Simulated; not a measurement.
A plane-wave DFT run (scalar-relativistic PAW potentials unless the input names others): input and command.

```yaml
crystal:
  lattice:
    - [2.73125, -2.73125, 0.0]
    - [2.73125, 0.0, -2.73125]
    - [6.37309875, 5.007200625, 5.007200625]
  atoms:
    - { symbol: Ca, position: [0.638880555, 0.638880555, 0.1666833333] }
    - { symbol: Ca, position: [-0.138919445, -0.138919445, 0.83335] }
    - { symbol: Ca, position: [0.249980555, 0.249980555, 0.5000166667] }
    - { symbol: F, position: [0.597205555, 0.597205555, 0.4166833333] }
    - { symbol: F, position: [0.986105555, -0.013894445, 0.08335] }
    - { symbol: F, position: [0.208305555, 0.208305555, 0.7500166667] }
    - { symbol: F, position: [0.513855555, 0.513855555, 0.9166833333] }
    - { symbol: F, position: [0.902755555, 0.902755555, 0.58335] }
    - { symbol: F, position: [0.291655555, 0.291655555, 0.2500166667] }
basis:
  ecutwfc: 420
kpoints:
  mp_grid: { grid: [7, 7, 3] }
hamiltonian:
  xc: pbe
scf:
  occupations: { method: gaussian, width: 0.05 }
  convergence: { dr2_threshold: 1.0e-20 }
  max_iter: 80
output:
  forces: true
  eigenvalues: true
  stress: true
```

```bash
dft run input.yaml --threads 2 --pin off --max-ram 5120MiB --backend cpu --events-out ev --progress --plain --runs-dir out
```

Abridged log:
```
Basis set: ecut = 420 eV, 2413 PW (Γ), exchange–correlation on 54×54×128 points (8 copies of the dense FFT grid, shifted against one another)
Bands: 45, of which v1, the nominal top of the filled ones, is band 36 counted from 1 (35 counted from 0)
Symmetry: 4 space group operations
k-points: 44 of 147
SCF iter   1: F=—  HF=-10318.731414 eV  |F-HF|=—  |Δ(HF+E_count)|=         —  Δρ=7.63e-4  dr2=5.12e-4  ethr=1.77e-3  ⟨swp⟩=9.8  Hψ=9962  notcnv=0  defer=3
SCF iter   2: F=—  HF=-10318.733500 eV  |F-HF|=—  |Δ(HF+E_count)|=   2.09e-3  Δρ=4.85e-4  dr2=2.04e-4  ethr=7.12e-7  ⟨swp⟩=3.0  Hψ=4229  notcnv=0  defer=15
SCF iter   3: F=—  HF=-10318.733678 eV  |F-HF|=—  |Δ(HF+E_count)|=   1.78e-4  Δρ=2.02e-4  dr2=4.08e-5  ethr=2.84e-7  ⟨swp⟩=2.0  Hψ=2996  notcnv=0  defer=10
automatic band count: iteration 3 solves 44 bands in place of 45: the levels show a gap, and the empty bands left out lie too high to hold charge; the band table lists the bands solved (type scf.n_extra_bands for more)
SCF iter   4: F=—  HF=-10318.733449 eV  |F-HF|=—  |Δ(HF+E_count)|=   2.29e-4  Δρ=9.46e-5  dr2=1.16e-5  ethr=5.66e-8  ⟨swp⟩=2.0  Hψ=3264  notcnv=0  defer=10
SCF iter   5: F=—  HF=-10318.733471 eV  |F-HF|=—  |Δ(HF+E_count)|=   2.22e-5  Δρ=3.81e-5  dr2=1.81e-6  ethr=1.62e-8  ⟨swp⟩=2.0  Hψ=2922  notcnv=0  defer=10
SCF iter   6: F=—  HF=-10318.733472 eV  |F-HF|=—  |Δ(HF+E_count)|=   1.17e-6  Δρ=1.82e-5  dr2=3.63e-7  ethr=2.51e-9  ⟨swp⟩=2.0  Hψ=2577  notcnv=0  defer=10
SCF iter   7: F=—  HF=-10318.733472 eV  |F-HF|=—  |Δ(HF+E_count)|=   4.48e-8  Δρ=5.36e-6  dr2=3.11e-8  ethr=5.04e-10  ⟨swp⟩=2.0  Hψ=3108  notcnv=0  defer=10
SCF iter   8: F=—  HF=-10318.733472 eV  |F-HF|=—  |Δ(HF+E_count)|=  2.69e-10  Δρ=9.97e-7  dr2=1.07e-9  ethr=4.31e-11  ⟨swp⟩=2.0  Hψ=2668  notcnv=0  defer=10
   ...
SCF iter  12: F=—  HF=-10318.733472 eV  |F-HF|=—  |Δ(HF+E_count)|=  3.64e-12  Δρ=1.17e-8  dr2=1.13e-13  ethr=3.78e-15 (applied; sched 1.00e-12)  ⟨swp⟩=2.0  Hψ=3192  notcnv=0  defer=151
SCF iter  13: F=—  HF=-10318.733472 eV  |F-HF|=—  |Δ(HF+E_count)|=    0.00e0  Δρ=1.93e-9  dr2=3.57e-15  ethr=1.57e-16 (applied; sched 1.00e-12)  ⟨swp⟩=2.0  Hψ=3125  notcnv=0  defer=151
SCF iter  14: F=—  HF=-10318.733472 eV  |F-HF|=—  |Δ(HF+E_count)|=  1.82e-12  Δρ=8.54e-10  dr2=6.09e-16  ethr=4.96e-18 (applied; sched 1.00e-12)  ⟨swp⟩=2.0  Hψ=3254  notcnv=0  defer=151
SCF iter  15: F=—  HF=-10318.733472 eV  |F-HF|=—  |Δ(HF+E_count)|=  1.82e-12  Δρ=2.41e-10  dr2=5.59e-17  ethr=9.19e-19 (applied; sched 1.00e-12)  ⟨swp⟩=2.0  Hψ=3120  notcnv=0  defer=151
SCF iter  16: F=—  HF=-10318.733472 eV  |F-HF|=—  |Δ(HF+E_count)|=    0.00e0  Δρ=1.34e-10  dr2=1.49e-17  ethr=9.19e-19 (applied; sched 1.00e-12)  ⟨swp⟩=1.0  Hψ=1786  notcnv=0  defer=151
SCF iter  17: F=—  HF=-10318.733472 eV  |F-HF|=—  |Δ(HF+E_count)|=    0.00e0  Δρ=2.12e-11  dr2=7.77e-19  ethr=9.19e-19 (applied; sched 1.00e-12)  ⟨swp⟩=1.0  Hψ=1785  notcnv=0  defer=151
SCF iter  18: F=—  HF=-10318.733472 eV  |F-HF|=—  |Δ(HF+E_count)|=  3.64e-12  Δρ=6.07e-12  dr2=6.13e-20  ethr=9.19e-19 (applied; sched 1.00e-12)  ⟨swp⟩=1.0  Hψ=1785  notcnv=0  defer=151
SCF iter  19: F=-10318.733472 eV  HF=-10318.733472 eV  |F-HF|=1.82e-12  |Δ(HF+E_count)|=  3.64e-12  Δρ=1.53e-12  dr2=4.67e-21  ethr=1.00e-12  ⟨swp⟩=6.7  Hψ=3868  notcnv=0
SCF 1 converged in 19 iterations: F = -10318.733472 eV  dr2 = 4.67e-21
SCF converged after 19 iterations
Free energy (F): -10318.733472 eV
Harris-Foulkes:  -10318.733472 eV  (|F-HF|=1.82e-12)
Internal energy: -10318.733472 eV  (E = F + TS)
E sigma→0 (E₀):  -10318.733472 eV
Fermi energy:    7.006663 eV
--- Forces (eV/Å), atoms counted from 1 ---
  atom   1  Ca    -0.19542351     0.34569489     0.34569489
  atom   2  Ca     0.19542351    -0.34569489    -0.34569489
  atom   3  Ca     0.00000000     0.00000000     0.00000000
  atom   4  F     -0.03545128    -0.02992271    -0.02992271
  atom   5  F     -0.07257041     0.30116917     0.30116917
  atom   6  F     -0.00976121    -0.05483630    -0.05483630
  atom   7  F      0.07257041    -0.30116917    -0.30116917
  atom   8  F      0.03545128     0.02992271     0.02992271
  atom   9  F      0.00976121     0.05483630     0.05483630
--- Stress (GPa, compression-positive) ---
       -2.697083       1.248008       1.248008
        1.248008       3.751026       0.613576
        1.248008       0.613576       3.751026
  P = ⅓ Tr σ = 1.6017 GPa (16.017 kbar)
```

One setting here is needlessly strict: a threshold far tighter than needed (scf.convergence.dr2_threshold: not typed → 1e-20). It leaves the result as it was and can only cost iterations: the run converged in 19 SCF iterations (reference: 7) with an energy at zero smearing within 0.01 meV/atom of the reference's, pressure 1.60 GPa, largest force 0.526 eV/Å, gap on the mesh 6.66 eV. A reference run from the same start on usual settings converged with pressure 1.60 GPa, largest force 0.526 eV/Å, gap on the mesh 6.66 eV.

The run took 3.3 s on 2 threads of AMD EPYC 9R45 96-Core Processor (Zen 5), on a shared host, peak memory 0.52 GiB.